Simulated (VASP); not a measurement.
The system is InCo3N.

```xyz
5
Lattice="3.8271 0.0000 0.0000 0.0000 3.8271 0.0000 0.0000 0.0000 3.8271" Properties=species:S:1:pos:R:3 pbc="T T T"
In    0.0000    0.0000    0.0000
Co    0.0000    1.9136    1.9136
Co    1.9136    0.0000    1.9136
Co    1.9136    1.9136    0.0000
N     1.9136    1.9136    1.9136
```

The cell comes from a database or a generator and needn't be the stable form of this composition.

Base run:

| Item | Value |
| --- | --- |
| Program | VASP 6.6.1 |
| Functional | PBEsol |
| Potentials or basis | VASP PAW PBE potentials, release 64 (In_d, Co, N) |
| Cutoff | 520 eV |
| k mesh | 5 × 5 × 5 |
| Occupations | fermi-dirac, width 0.05 eV |
| Spin | collinear spin, ferromagnetic start |
| Starting moments | [0.0, 2.0, 2.0, 2.0, 0.0] μB |

Its results: pressure -6.1 GPa; net moment 2.58 μB per cell; site moments In -0.05; Co +0.86; N +0.09 μB.

Question: The run is repeated on the same cell with these changes: functional from PBEsol to PW91. What comes out?

Answer: Pressure 3.0 GPa; net moment 2.43 μB per cell; site moments In -0.04; Co +0.81; N +0.09 μB.

PW91 binds less tightly than PBEsol, so the same cell stands under more pressure.

Caveats: the PAW data sets were made with another functional, which shifts forces and pressure a little.

Wall times with 5 atoms in the input: PBEsol band structure, 1.9 min; PW91 band structure, 2.5 min. They ran on one MPI rank of Intel Xeon Platinum 8259CL (Skylake/Cascade Lake). Launch command: `mpirun -np 1 vasp_std > vasp.out`. The times give a sense of scale, and aren't a controlled comparison. The hosts were shared with other jobs, which can slow a run.
